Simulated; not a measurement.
A plane-wave DFT run (scalar-relativistic PAW potentials unless the input names others): input and command.

```yaml
crystal:
  lattice:
    - [3.7684399214, 0.0, 0.0]
    - [0.0, 3.7684399214, 0.0]
    - [0.0, 0.0, 8.4503534007]
  atoms:
    - { symbol: Ti, position: [0.0, 0.0, 0.0] }
    - { symbol: Ti, position: [0.5, 0.5, 0.5] }
    - { symbol: Al, position: [0.5, 0.5, 0.0] }
    - { symbol: Al, position: [0.0, 0.5, 0.25] }
    - { symbol: Al, position: [0.5, 0.0, 0.25] }
    - { symbol: Al, position: [0.0, 0.0, 0.5] }
    - { symbol: Al, position: [0.5, 0.0, 0.75] }
    - { symbol: Al, position: [0.0, 0.5, 0.75] }
basis:
  ecutwfc: 420
kpoints:
  mp_grid: { grid: [10, 10, 4] }
hamiltonian:
  xc: pbe
scf:
  occupations: { method: fermi_dirac, width: 0.3 }
  n_extra_bands: 0
  max_iter: 75
output:
  forces: true
  eigenvalues: true
  stress: true
```

```bash
dft run input.yaml --threads 1 --pin off --max-ram 2560MiB --backend cpu --events-out ev --progress --plain --runs-dir out
```

Question: What is wrong with this input?

Answer: The program refuses it, because of too few bands (scf.n_extra_bands: not typed → 0). Also changed, but not at fault: scf.occupations: {"method": "gaussian", "width": 0.1} → {"method": "fermi_dirac", "width": 0.3}. With the sound run's settings it is accepted.

Abridged log:
```
Error: inconsistent input (scf.n_extra_bands, scf.occupations.method): n_bands = 21 leaves no empty band above the 21 bands per channel that the deck's 42 electrons occupy, and the occupations search for the Fermi level (a smearing at a finite width, or tetrahedra): a level found among occupied bands alone can fill a metal as an insulator; raise scf.n_extra_bands until at least 22 bands are solved (omitted, it auto-derives to 32) (see scf.n_extra_bands in the input reference)
```